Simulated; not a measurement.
A relaxation computed with an electronic-structure code, from input to last step.

```yaml
crystal:
  lattice:
    - [3.8108719367, 0.0, 0.0]
    - [0.0, 3.8108719367, 0.0]
    - [0.0, 0.0, 5.4756559129]
  atoms:
    - { symbol: "Y", position: [0.5, 0.0, 0.7113592818] }
    - { symbol: "Y", position: [0.0, 0.5, 0.2886407182] }
    - { symbol: O, position: [0.0, 0.0, 0.5] }
    - { symbol: O, position: [0.5, 0.5, 0.5] }
    - { symbol: F, position: [0.5, 0.5, 0.0] }
    - { symbol: F, position: [0.0, 0.0, 0.0] }
basis:
  ecutwfc: 420
kpoints:
  mp_grid: { grid: [6, 6, 4] }
hamiltonian:
  xc: pbesol
scf:
  occupations: { method: gaussian, width: 0.02 }
output:
  forces: true
  stress: true
  eigenvalues: true
relax:
  adjacent_minimum: "off"
  f_tol: 0.008
  max_steps: 40
```

```bash
dft run input.yaml --threads 1 --pin off --max-ram 2560MiB --backend cpu --events-out ev --progress --plain --runs-dir out
```

These are results of DFT PBEsol, scalar-relativistic, plane waves, PAW, not measurements.

Of 4 frames 3 are shown, positions in Å and forces in eV/Å; the SCF threshold varies from step to step.

```xyz
6
Lattice="3.8109 0.0000 0.0000 0.0000 3.8109 0.0000 0.0000 0.0000 5.4757" Properties=species:S:1:pos:R:3:forces:R:3 pbc="T T T" step=1 free_energy_over_end_meV_per_atom=0.05
Y     1.9054    0.0000    3.8952    0.0000    0.0000   -0.0877
Y     0.0000    1.9054    1.5805    0.0000    0.0000    0.0877
O     0.0000    0.0000    2.7378    0.0000    0.0000    0.0000
O     1.9054    1.9054    2.7378    0.0000    0.0000    0.0000
F     1.9054    1.9054    0.0000    0.0000    0.0000    0.0000
F     0.0000    0.0000    0.0000    0.0000    0.0000    0.0000
6
Lattice="3.8109 0.0000 0.0000 0.0000 3.8109 0.0000 0.0000 0.0000 5.4757" Properties=species:S:1:pos:R:3:forces:R:3 pbc="T T T" step=2 free_energy_over_end_meV_per_atom=0.03
Y     1.9054    0.0000    3.8894    0.0000    0.0000    0.0664
Y     0.0000    1.9054    1.5862    0.0000    0.0000   -0.0664
O     0.0000    0.0000    2.7378    0.0000    0.0000    0.0000
O     1.9054    1.9054    2.7378    0.0000    0.0000    0.0000
F     1.9054    1.9054    0.0000    0.0000    0.0000    0.0000
F     0.0000    0.0000    0.0000    0.0000    0.0000    0.0000
6
Lattice="3.8109 0.0000 0.0000 0.0000 3.8109 0.0000 0.0000 0.0000 5.4757" Properties=species:S:1:pos:R:3:forces:R:3 pbc="T T T" step=4 free_energy_over_end_meV_per_atom=0.00
Y     1.9054    0.0000    3.8919    0.0000    0.0000   -0.0001
Y     0.0000    1.9054    1.5838    0.0000    0.0000    0.0001
O     0.0000    0.0000    2.7378    0.0000    0.0000    0.0000
O     1.9054    1.9054    2.7378    0.0000    0.0000    0.0000
F     1.9054    1.9054    0.0000    0.0000    0.0000    0.0000
F     0.0000    0.0000    0.0000    0.0000    0.0000    0.0000
```

The run took 13 s on 1 thread of Intel(R) Xeon(R) Processor @ 2.70GHz (shared host), peak memory 0.4 GiB.